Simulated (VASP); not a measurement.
# AlP (F-43m) in VASP: further runs

The runs below take AlP through single point, electron localisation function, with PBE, AM05+D4.

Everything below comes from runs of VASP 6.6.1. Logs are shortened: lines on timing, memory, paths and dates and some standing lists are left out, and cuts for length are marked.

**The experiment to reproduce.**

A printed reference work, data compilation reports, for a bulk crystal of AlP at 4.2 K: band gap 2.505 eV (indirect).

How close the calculation comes is told below.

**1. The structure**

Symmetry: F-43m, No. 216, cubic system. The conventional cell has a = 5.451 Å, b = 5.451 Å, c = 5.451 Å, α = 90.00°, β = 90.00°, γ = 90.00°. P (site symmetry -43m) has 4 Al at 2.36 Å as nearest neighbours. Around Al (site symmetry -43m) lie 4 P at 2.36 Å.

**2. Single point, PBE**

The input, INCAR:

```
PREC = Accurate ; ENCUT = 400
EDIFF = 1E-6 ; ISMEAR = 0
SIGMA = 0.02 ; LREAL = False
LASPH = True ; NELM = 60
ALGO = Normal ; ISIF = 2
LWAVE = False ; LCHARG = False
GGA = PE ; NBANDS = 11
```

The input, KPOINTS:

```
Automatic mesh
0
Gamma
  4 4 4
```

The input, POSCAR:

```
AlP
1.0
    0.0000000000      2.7255000000      2.7255000000
    2.7255000000      0.0000000000      2.7255000000
    2.7255000000      2.7255000000      0.0000000000
P Al
1 1
Direct
    0.7500000000      0.7500000000      0.7500000000
    0.0000000000      0.0000000000      0.0000000000
```

Potentials or basis: VASP PAW PBE potentials, release 64 (P_GW, Al_GW).

The run is started by

```bash
$ cat potpaw_PBE.64/P_GW/POTCAR potpaw_PBE.64/Al_GW/POTCAR > POTCAR
$ mpirun -np 1 vasp_std > vasp.out
```

OUTCAR:

```text
PREC = Accurate
   ENCUT = 400
   EDIFF = 1E-6
   ISMEAR = 0
   LREAL = False
   LASPH = True
   NELM = 60
   ISIF = 2
   GGA = PE

 ion  position               nearest neighbor table
   1  0.750  0.750  0.750-   2 2.36   2 2.36   2 2.36   2 2.36
   2  0.000  0.000  0.000-   1 2.36   1 2.36   1 2.36   1 2.36

  LATTYP: Found a face centered cubic cell.
 ALAT       =     5.4510000000

  Lattice vectors:

 A1 = (   0.0000000000,   2.7255000000,   2.7255000000)
 A2 = (   2.7255000000,   0.0000000000,   2.7255000000)
 A3 = (   2.7255000000,   2.7255000000,   0.0000000000)

Analysis of symmetry for initial positions (statically):
=====================================================================
 Subroutine PRICEL returns:
 Original cell was already a primitive cell.

 Routine SETGRP: Setting up the symmetry group for a
 face centered cubic supercell.

 Subroutine GETGRP returns: Found 24 space group operations
 (whereof 24 operations were pure point group operations)
 out of a pool of 48 trial point group operations.

The static configuration has the point symmetry T_d .

Analysis of symmetry for dynamics (positions and initial velocities):
=====================================================================
 Subroutine PRICEL returns:
 Original cell was already a primitive cell.

 Routine SETGRP: Setting up the symmetry group for a
 face centered cubic supercell.

 Subroutine GETGRP returns: Found 24 space group operations
 (whereof 24 operations were pure point group operations)
 out of a pool of 48 trial point group operations.

The dynamic configuration has the point symmetry T_d .

 Subroutine INISYM returns: Found 24 space group operations
 (whereof 24 operations are pure point group operations),
 and found     1 'primitive' translations

----------------------------------------------------------------------------------------

                                     Primitive cell

  volume of cell :      40.4919

  direct lattice vectors                    reciprocal lattice vectors
     0.000000000  2.725500000  2.725500000    -0.183452578  0.183452578  0.183452578
     2.725500000  0.000000000  2.725500000     0.183452578 -0.183452578  0.183452578
     2.725500000  2.725500000  0.000000000     0.183452578  0.183452578 -0.183452578

  length of vectors
     3.854439064  3.854439064  3.854439064     0.317749185  0.317749185  0.317749185

  position of ions in fractional coordinates (direct lattice)
     0.750000000  0.750000000  0.750000000
     0.000000000  0.000000000  0.000000000

  ion indices of the primitive-cell ions
   primitive index   ion index
                 1           1
                 2           2

----------------------------------------------------------------------------------------

 KPOINTS: Automatic mesh

Automatic generation of k-mesh.
 Grid dimensions read from file:
 generate k-points for:    4    4    4

 Generating k-lattice:

  Cartesian coordinates                     Fractional coordinates (reciprocal lattice)
    -0.045863144  0.045863144  0.045863144     0.250000000  0.000000000  0.000000000
     0.045863144 -0.045863144  0.045863144     0.000000000  0.250000000  0.000000000
     0.045863144  0.045863144 -0.045863144     0.000000000  0.000000000  0.250000000

  Length of vectors
     0.079437296  0.079437296  0.079437296

  Shift w.r.t. Gamma in fractional coordinates (k-lattice)
     0.000000000  0.000000000  0.000000000

 Subroutine IBZKPT returns following result:
 ===========================================

 Found      8 irreducible k-points:

 Following reciprocal coordinates:
            Coordinates               Weight
  0.000000  0.000000  0.000000      1.000000
  0.250000  0.000000  0.000000      8.000000
  0.500000  0.000000  0.000000      4.000000
  0.250000  0.250000  0.000000      6.000000
  0.500000  0.250000  0.000000     24.000000
 -0.250000  0.250000  0.000000     12.000000
  0.500000  0.500000  0.000000      3.000000
 -0.250000  0.500000  0.250000      6.000000
   k-points           NKPTS =      8   k-points in BZ     NKDIM =      8   number of bands    NBANDS=     11
   number of dos      NEDOS =    301   number of ions     NIONS =      2
   total plane-waves  NPLWV =  21952
   dimension x,y,z NGX =    28 NGY =   28 NGZ =   28
   dimension x,y,z NGXF=    56 NGYF=   56 NGZF=   56
   ions per type =               1   1
   NGX,Y,Z   is equivalent  to a cutoff of  12.08, 12.08, 12.08 a.u.
   NGXF,Y,Z  is equivalent  to a cutoff of  24.15, 24.15, 24.15 a.u.
 SYSTEM =  unknown system
   PREC   = accura    normal or accurate (medium, high low for compatibility)
   ISTART =      0    job   : 0-new  1-cont  2-samecut
   ICHARG =      2    charge: 1-file 2-atom 10-const
   ISPIN  =      1    spin polarized calculation?
   LNONCOLLINEAR =      F non collinear calculations
   LSORBIT =      F    spin-orbit coupling
   LASPH  =      T    aspherical Exc in radial PAW
[... 49 lines left out ...]

  energy without entropy =      -10.27401746  energy(sigma->0) =      -10.27401746

 E-fermi :   4.0537     XC(G=0):  -9.2359

 val. band max:        3.9452190418   @ k =   0.0000   0.0000   0.0000
 cond. band min:       5.4910596859   @ k =   0.5000   0.5000   0.0000
 fundamental gap:      1.5458406441
 Fermi energy:         4.0537018448

 k-point     1 :       0.0000    0.0000    0.0000
  band No.  band energies     occupation
      1      -7.5964      2.00000
      2       3.9452      2.00000
      3       3.9452      2.00000
      4       3.9452      2.00000
      5       7.2816      0.00000
      6       8.4863      0.00000
      7       8.4863      0.00000
      8       8.4863      0.00000
      9      12.7427      0.00000
     10      12.7427      0.00000
     11      14.2548      0.00000

 k-point     2 :       0.2500    0.0000    0.0000
  band No.  band energies     occupation
      1      -6.9332      2.00000
      2       0.7524      2.00000
      3       3.4982      2.00000
      4       3.4982      2.00000
      5       7.2745      0.00000
      6       9.0762      0.00000
      7       9.0762      0.00000
      8      10.9043      0.00000
      9      12.2407      0.00000
     10      12.2407      0.00000
     11      14.3213      0.00000

 k-point     3 :       0.5000    0.0000    0.0000
  band No.  band energies     occupation
      1      -5.8985      2.00000
      2      -1.6232      2.00000
      3       3.1750      2.00000
      4       3.1750      2.00000
      5       6.7604      0.00000
      6       8.7385      0.00000
      7       8.7385      0.00000
      8      12.2204      0.00000
      9      15.4250      0.00000
     10      15.4250      0.00000
     11      15.8259      0.00000

 k-point     4 :       0.2500    0.2500    0.0000
  band No.  band energies     occupation
      1      -6.7049      2.00000
      2       1.0454      2.00000
      3       2.6432      2.00000
      4       2.6432      2.00000
      5       6.7860      0.00000
      6       8.0185      0.00000
      7      11.0227      0.00000
      8      11.0227      0.00000
      9      11.9658      0.00000
     10      13.9183      0.00000
     11      17.6978      0.00000

 k-point     5 :       0.5000    0.2500    0.0000
  band No.  band energies     occupation
      1      -5.6324      2.00000
      2      -0.9866      2.00000
      3       1.2596      2.00000
      4       2.3819      2.00000
      5       6.7160      0.00000
      6       9.2482      0.00000
      7      10.8499      0.00000
      8      11.0544      0.00000
      9      14.7951      0.00000
     10      15.5143      0.00000
     11      17.2538      0.00000

 k-point     6 :      -0.2500    0.2500    0.0000
  band No.  band energies     occupation
      1      -6.0223      2.00000
      2      -0.4224      2.00000
      3       1.0908      2.00000
      4       3.0956      2.00000
      5       7.7022      0.00000
      6      10.0431      0.00000
      7      10.1362      0.00000
      8      10.5695      0.00000
      9      11.5493      0.00000
     10      15.0313      0.00000
     11      17.2267      0.00000

 k-point     7 :       0.5000    0.5000    0.0000
  band No.  band energies     occupation
      1      -5.2266      2.00000
      2      -1.3978      2.00000
      3       1.8224      2.00000
      4       1.8224      2.00000
      5       5.4911      0.00000
      6       6.3921      0.00000
      7      15.0389      0.00000
      8      15.0389      0.00000
      9      15.9785      0.00000
     10      15.9786      0.00000
     11      16.0641      0.00000

 k-point     8 :      -0.2500    0.5000    0.2500
  band No.  band energies     occupation
      1      -5.1757      2.00000
      2      -1.0049      2.00000
      3       0.7441      2.00000
      4       1.1013      2.00000
      5       8.2562      0.00000
      6       9.8943      0.00000
      7      10.0729      0.00000
      8      10.3169      0.00000
      9      15.2523      0.00000
     10      15.8571      0.00000
     11      17.2880      0.00000

------------------------ aborting loop because EDIFF is reached ----------------------------------------

  FORCE on cell =-STRESS in cart. coord.  units (eV):
  Direction    XX          YY          ZZ          XY          YZ          ZX
  --------------------------------------------------------------------------------------
  -------------------------------------------------------------------------------------
  Total        0.7681475      0.7681475      0.7681475      0.0000000      0.0000000      0.0000000
  in kB       30.3939145     30.3939145     30.3939145      0.0000000      0.0000000      0.0000000
  external PRESSURE =      30.3939145 kB  Pullay stress =       0.0000000 kB

 VOLUME and BASIS-vectors are now :
 -----------------------------------------------------------------------------
  energy-cutoff  :      400.00
  volume of cell :       40.49
      direct lattice vectors                 reciprocal lattice vectors
     0.000000000  2.725500000  2.725500000    -0.183452578  0.183452578  0.183452578
     2.725500000  0.000000000  2.725500000     0.183452578 -0.183452578  0.183452578
     2.725500000  2.725500000  0.000000000     0.183452578  0.183452578 -0.183452578

 POSITION                                       TOTAL-FORCE (eV/Angst)
 -----------------------------------------------------------------------------------
      4.08825      4.08825      4.08825         0.000000     -0.000000     -0.000000
      0.00000      0.00000      0.00000        -0.000000      0.000000      0.000000
 -----------------------------------------------------------------------------------
    total drift:                                0.000000      0.000000      0.000000

  FREE ENERGIE OF THE ION-ELECTRON SYSTEM (eV)
  ---------------------------------------------------
  free  energy   TOTEN  =       -10.2740174564 eV

  energy  without entropy=      -10.2740174564  energy(sigma->0) =      -10.27401746
```

Wall time 4.9 s (1 thread of Intel Xeon 6975P-C (Granite Rapids), shared host); peak memory 0.14 GiB.

What came out:

```yaml
Free_energy: -10.2740 eV
Pressure: 3.0 GPa
Band_gap_on_the_k_mesh: 1.55 eV, indirect (least direct gap 3.34 eV)
```

Caveat: the k mesh is coarse (spacing up to 0.50 Å⁻¹), so the values aren't converged.

**3. Single point, PBE**

The input, INCAR:

```
SYSTEM = AlP
PREC = Accurate
ENCUT = 520
EDIFF = 1E-7
ISMEAR = 0
SIGMA = 0.1
LREAL = .False.
LASPH = .True.
NELM = 80
ALGO = Fast
ISIF = 2
LWAVE = .False.
LCHARG = .False.
GGA = PE
NBANDS = 11
```

The input, KPOINTS:

```
regular mesh
0
Gamma
  8 8 8
  0 0 0
```

The input, POSCAR:

```
AlP
3.8544
    0.000000000000      0.707113947696      0.707113947696
    0.707113947696      0.000000000000      0.707113947696
    0.707113947696      0.707113947696      0.000000000000
P Al
1 1
Direct
    0.7500000000      0.7500000000      0.7500000000
    0.0000000000      0.0000000000      0.0000000000
```

Potentials or basis: VASP PAW PBE potentials, release 54 (P, Al).

The run is started by

```bash
$ cat potpaw_PBE.54/P/POTCAR potpaw_PBE.54/Al/POTCAR > POTCAR
$ mpirun -np 1 vasp_std > vasp.out
```

Wall time 14 s (1 thread of Intel Xeon Platinum 8488C (Sapphire Rapids), shared host); peak memory 0.16 GiB.

The run converged. Its results:

| Property | Result |
| --- | --- |
| Free energy | -10.3668 eV |
| Pressure | 2.6 GPa |
| Band gap on the k mesh | 1.57 eV, indirect (least direct gap 3.35 eV) |

Levels at points of the mesh, in eV from the valence-band top:
```tsv
k point	band 1	band 2	band 3	band 4	band 5	band 6	band 7	band 8
(0.00, 0.00, 0.00)	-11.53	0.00	0.00	0.00	3.35	4.57	4.57	4.57
(0.50, 0.00, 0.00)	-9.84	-5.55	-0.77	-0.77	2.83	4.82	4.82	8.29
(0.50, 0.50, 0.00)	-9.17	-5.32	-2.11	-2.11	1.57	2.47	11.12	11.12
```

**4. Single point, PBE**

The input, run.py:

```python
from ase.calculators.vasp import Vasp
from ase.dft.bandgap import bandgap
from ase.spacegroup import crystal

atoms = crystal(
    ['P', 'Al'],
    basis=[[0.25, 0.25, 0.25], [0.0, 0.0, 0.0]],
    spacegroup=216,
    setting=1,
    cellpar=[5.451, 5.451, 5.451, 90.0, 90.0, 90.0],
    primitive_cell=True,
)
calc = Vasp(
    directory='calc',
    xc='pbe',
    pp='PBE',
    setups='recommended',
    pp_version='54',
    prec='Accurate',
    encut=520,
    ediff=1e-06,
    ismear=0,
    sigma=0.1,
    lreal=False,
    lasph=True,
    nelm=80,
    algo='Normal',
    isif=2,
    lwave=False,
    lcharg=False,
    kpts=[8, 8, 8],
    gamma=True,
)
atoms.calc = calc

print('energy (eV):', atoms.get_potential_energy())
print('free energy (eV):', atoms.get_potential_energy(force_consistent=True))
print('forces (eV/A):')
print(atoms.get_forces())
print('stress (eV/A^3, Voigt):', atoms.get_stress())
print('Fermi level (eV):', calc.get_fermi_level())
gap, top, bottom = bandgap(calc)
print('band gap (eV):', gap, 'from (spin, k, band)', top, 'to', bottom)
```

The run is started by

```bash
$ python run.py
```

Wall time 17 s (1 thread of Intel Xeon Platinum 8488C (Sapphire Rapids), shared host); peak memory 0.16 GiB.

Results (log left out):

* Free energy: -10.3668 eV
* Pressure: 2.6 GPa
* Band gap on the k mesh: 1.57 eV, indirect (least direct gap 3.35 eV)

Levels at points of the mesh, in eV from the valence-band top:
```
           k point  band 1  band 2  band 3  band 4  band 5  band 6  band 7  band 8
(0.00, 0.00, 0.00)  -11.53    0.00    0.00    0.00    3.35    4.57    4.57    4.57
(0.50, 0.00, 0.00)   -9.84   -5.55   -0.77   -0.77    2.83    4.82    4.82    8.29
(0.50, 0.50, 0.00)   -9.17   -5.32   -2.11   -2.11    1.57    2.47   11.12   11.12
```

**5. Electron localisation function, AM05+D4 (cell strained at random at fixed volume)**

The input, INCAR:

```
SYSTEM = AlP
ALGO = Normal ; EDIFF = 1E-6
ENCUT = 900 ; GGA = AM
ISIF = 2 ; ISMEAR = 0
IVDW = 13 ; LASPH = .TRUE.
LCHARG = .TRUE. ; LELF = .TRUE.
LREAL = .FALSE. ; LWAVE = .FALSE.
NELM = 80 ; PREC = Accurate
SIGMA = 0.05
```

The input, KPOINTS:

```
k-points
0
G
  8 8 8
  0 0 0
```

The input, POSCAR:

```
AlP
1.0
   -0.0057030000      2.6856140000      2.7236070000
    2.6969980000      0.0206880000      2.6972170000
    2.7742370000      2.7364620000     -0.0565520000
P Al
1 1
Direct
    0.7500000000      0.7500000000      0.7500000000
    0.0000000000      0.0000000000      0.0000000000
```

Potentials or basis: VASP PAW PBE potentials, release 64 (P_h, Al).

The run is started by

```bash
$ cat potpaw_PBE.64/P_h/POTCAR potpaw_PBE.64/Al/POTCAR > POTCAR
$ mpirun -np 1 vasp_std > vasp.out
```

Run time: 2.8 min. Hardware: 1 thread of Intel Xeon Platinum 8488C (Sapphire Rapids), shared host; peak memory 0.38 GiB.

It converged, with:

```
Free energy                : -10.9652 eV
Pressure                   : 0.0 GPa
Largest force              : 0.343 eV/Å
Band gap on the k mesh     : 1.34 eV, indirect (least direct gap 3.12 eV)
Dispersion energy per atom : -0.188 eV
```

Forces in eV/Å, atoms in the order of the input:
```
P   -0.062 -0.258  0.218
Al   0.062  0.258 -0.218
```

Stress tensor (GPa, compression positive):
```
-0.30 -2.33  2.68
-2.33  0.51  0.85
 2.68  0.85 -0.32
```

Levels at points of the mesh, in eV from the valence-band top:
| k point | band 2 | band 3 | band 4 | band 5 | band 6 | band 7 |
| --- | --- | --- | --- | --- | --- | --- |
| (0.00, 0.00, 0.00) | -0.18 | -0.05 | 0.00 | 3.12 | 4.24 | 4.51 |
| (0.50, 0.00, 0.00) | -5.65 | -0.91 | -0.81 | 2.70 | 4.52 | 4.81 |
| (0.00, 0.50, 0.00) | -5.65 | -0.99 | -0.88 | 2.53 | 4.40 | 4.80 |
| (0.50, 0.50, 0.00) | -5.45 | -2.30 | -2.04 | 1.42 | 2.41 | 10.75 |
| (0.00, 0.00, 0.50) | -5.66 | -0.76 | -0.65 | 3.00 | 4.76 | 4.88 |
| (0.50, 0.00, 0.50) | -5.35 | -2.41 | -2.12 | 1.34 | 2.29 | 10.87 |
| (0.00, 0.50, 0.50) | -5.45 | -2.22 | -2.12 | 1.44 | 2.38 | 10.72 |
| (0.50, 0.50, 0.50) | -5.66 | -0.93 | -0.81 | 2.64 | 4.42 | 4.92 |

Caveat: the PAW data sets were made with another functional, which shifts forces and pressure a little.

**6. Summary**

| task | level | potentials or basis | cell | k mesh | cutoff (eV) | smearing | mesh quality | gap on the mesh (eV) | pressure (GPa) |
| --- | --- | --- | --- | --- | --- | --- | --- | --- | --- |
| single point | PBE | VASP PAW PBE potentials, release 64 (P_GW, Al_GW) | as given | 4 × 4 × 4 | 400 | gaussian 0.02 eV | coarse | 1.55 | 3.0 |
| single point | PBE | VASP PAW PBE potentials, release 54 (P, Al) | as given | 8 × 8 × 8 | 520 | gaussian 0.1 eV | not flagged | 1.57 | 2.6 |
| electron localisation function | AM05+D4 | VASP PAW PBE potentials, release 64 (P_h, Al) | cell strained at random at fixed volume | 8 × 8 × 8 | 900 | gaussian 0.05 eV | not flagged | 1.34 | 0.0 |

Alike in all rows: no spin polarisation.

Caveats: some runs use coarse meshes; the PAW data sets were made with another functional, which shifts forces and pressure a little (some runs).

Absolute energies hang on the potentials; compare differences alone.

**7. Against experiment**

Step 3. Measured gap of AlP: 2.505 eV (indirect; 4.2 K; a printed reference work, data compilation). This calculation gives 1.57 eV (-0.94 eV). The value is that of PBE on a finite k mesh, which can miss the band edges, without temperature or zero-point motion. Semilocal functionals fall short of measured gaps as a rule.

Step 4. Against the measured gap of AlP, 2.505 eV (indirect; 4.2 K; a printed reference work, data compilation), the calculated 1.57 eV is off by -0.94 eV. The value is that of PBE on a finite k mesh, which can miss the band edges, without temperature or zero-point motion. Semilocal functionals fall short of measured gaps as a rule.
